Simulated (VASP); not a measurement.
LuBrO:

```
Lu Br O
1.0
     3.76460    0.00000    0.00000
     0.00000    3.76460    0.00000
     0.00000    0.00000    8.35400
Lu Br O
2 2 2
Direct
  0.50000 0.00000 0.63276
  0.00000 0.50000 0.36724
  0.00000 0.50000 0.82820
  0.50000 0.00000 0.17180
  0.50000 0.50000 0.50000
  0.00000 0.00000 0.50000
```

```yaml
Program: VASP 6.6.1
Task: single point
Functional: PBE
Potentials_or_basis: VASP PAW PBE potentials, release 64 (Lu, Br, O)
Cutoff: 520 eV
k_mesh: 7 × 7 × 4
Occupations: fermi-dirac, width 0.05 eV
Spin: no spin polarisation
```

On this cell: pressure 2.8 GPa; largest force 0.239 eV/Å; band gap on the k mesh 4.17 eV, direct.

The same run follows on a disturbed copy (atoms moved at random, drawn with an rms of 0.05 Å):

```xyz
6
Lattice="3.7646 0.0000 0.0000 0.0000 3.7646 0.0000 0.0000 0.0000 8.3540" Properties=species:S:1:pos:R:3 pbc="T T T"
Lu    1.9035   -0.0502    5.2683
Lu    0.0524    1.8741    3.1073
Br   -0.0170    1.9133    6.9283
Br    1.9490    0.0319    1.4788
O     1.8611    1.8594    4.1563
O    -0.0433   -0.0017    4.1665
```

Q: What does the disturbed cell give?

A: The energy moves by +17.4 meV/atom; pressure 4.4 GPa; largest force 1.415 eV/Å; band gap on the k mesh 4.16 eV, direct.

Forces in eV/Å, atoms in the order of the input:
```
Lu  -0.450  0.271  0.528
Lu  -0.752 -0.008 -1.198
Br   0.004 -0.028 -0.013
Br  -0.108 -0.042 -0.252
O    0.588 -0.001  0.589
O    0.718 -0.193  0.346
```

Stress tensor (GPa, compression positive):
```
4.51 0.03 0.64
0.03 3.89 0.48
0.64 0.48 4.77
```

Caveats: spin-orbit coupling is left out, which moves the levels of the heavy elements; an odd mesh through Γ misses points on the zone boundary, where band edges often lie; this functional lacks dispersion, which binds the layers, so the pressure and a relaxed spacing across them are unreliable (some runs).

Time and hardware: of two timed runs behind this (PBE single point; inputs of 6 atoms), the shorter took 95 s of wall time and the longer 5.9 min, on one MPI rank of Intel Xeon 6975P-C (Granite Rapids). Launch command: `mpirun -np 1 vasp_std > vasp.out`. The hosts were shared with other jobs, which can slow a run.
